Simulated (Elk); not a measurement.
Hf: equation of state with PBE

Hf:

```
Hf
1.0
     0.00000    2.22000    2.22000
     2.22000    0.00000    2.22000
     2.22000    2.22000    0.00000
Hf
1
Direct
  0.00000 0.00000 0.00000
```

This isn't the form of Hf at room conditions, which is hcp.

```yaml
Program: Elk 11.2.3 (patched build)
Task: equation of state
Functional: PBE
Potentials_or_basis: APW+lo with extra local orbitals
rgkmax: 8
k_mesh: 10 × 10 × 10
Occupations: fermi-dirac, width 0.05 eV
Spin: no spin polarisation
Muffin-tin_radii: Hf 2.78 bohr
gmaxvr: 16
lmaxapw: 10
lmaxo: 8
nrmtscf: 1.5
nxlo: 2
lorbcnd: yes
nempty: 8
epspot: 1e-06
epsengy: 1e-05
maxscl: 120
tforce: yes
```

| Item | Value |
| --- | --- |
| Equilibrium volume | 22.46 Å³/atom (rough: see the caveat) |
| Bulk modulus | 114 GPa (rough) |

Energy against volume, from the lowest point:
```tsv
volume (Å³/atom)	energy (meV/atom)
20.569	59.05
21.007	33.87
21.444	16.73
21.882	4.98
22.320	0.00
22.757	0.82
23.195	8.24
```

All runs of the series together: 49 s on 4 threads of Intel(R) Xeon(R) 6975P-C (Granite Rapids) (shared host).

Caveat: the basis is too light for moduli; the fit is doubtful: noisy points or a state that changes with volume. The run has no spin-orbit coupling, so splittings on Hf are missing.
